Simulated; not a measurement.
# How far is PAW off for ScF3?

```yaml
crystal:
  lattice:
    - [2.85684, 1.64940, 2.33115]
    - [-2.85684, 1.64940, 2.33115]
    - [0.00000, -3.29879, 2.33115]
  atoms:
    - { symbol: Sc, position: [0.00000, 0.00000, 0.00000] }
    - { symbol: F, position: [0.50000, 0.00193, 0.99807] }
    - { symbol: F, position: [0.00193, 0.99807, 0.50000] }
    - { symbol: F, position: [0.99807, 0.50000, 0.00193] }
```

Atom numbers follow the list: Sc1, F2, F3, F4.

Structure from Materials Project entry mp-10694 (possibly hypothetical), not relaxed further.

Methods: DFT, r2SCAN, PAW with the program's default frozen-core files, scalar-relativistic; DFT, r2SCAN, all-electron LAPW, scalar-relativistic.

For PAW: a Γ-centred 8×8×8 k mesh, Fermi–Dirac smearing of 0.01 eV, cutoff 500 eV, no spin polarisation; the PAW files were made with PBE, and the program remakes their frozen cores for this functional. LAPW targets a basis error of 1 meV/atom. The runs share mesh, smearing and spin set-up. Plane-wave (PAW) pressures include the program's estimate of the Pulay term.

Stress and pressure are positive in compression.

Levels count from the top of the valence band.

PAW results:

```json
{"quantity": "pressure (GPa)", "PAW": "-0.65"}
{"quantity": "force on F2, y (eV/Å)", "PAW": "-0.012"}
{"quantity": "band gap (eV)", "PAW": "6.945"}
{"quantity": "highest filled level at L (eV)", "PAW": "-0.526"}
{"quantity": "lowest empty level at L (eV)", "PAW": "6.981"}
{"quantity": "highest filled level at Γ (eV)", "PAW": "-0.517"}
{"quantity": "lowest empty level at Γ (eV)", "PAW": "6.945"}
{"quantity": "highest filled level at P0 (eV)", "PAW": "0.000"}
{"quantity": "lowest empty level at P0 (eV)", "PAW": "8.447"}
```

What does full-potential LAPW give for the same quantities?


```json
{"quantity": "pressure (GPa)", "LAPW": "-0.73"}
{"quantity": "force on F2, y (eV/Å)", "LAPW": "-0.012"}
{"quantity": "band gap (eV)", "LAPW": "6.945"}
{"quantity": "highest filled level at L (eV)", "LAPW": "-0.528"}
{"quantity": "lowest empty level at L (eV)", "LAPW": "6.982"}
{"quantity": "highest filled level at Γ (eV)", "LAPW": "-0.520"}
{"quantity": "lowest empty level at Γ (eV)", "LAPW": "6.945"}
{"quantity": "highest filled level at P0 (eV)", "LAPW": "0.000"}
{"quantity": "lowest empty level at P0 (eV)", "LAPW": "8.448"}
```

Time and hardware: of two timed runs behind this (inputs of 4 atoms), the shorter needed 25 s of wall time and the longer 27 s, on one thread (processor not recorded). The program was a development build.
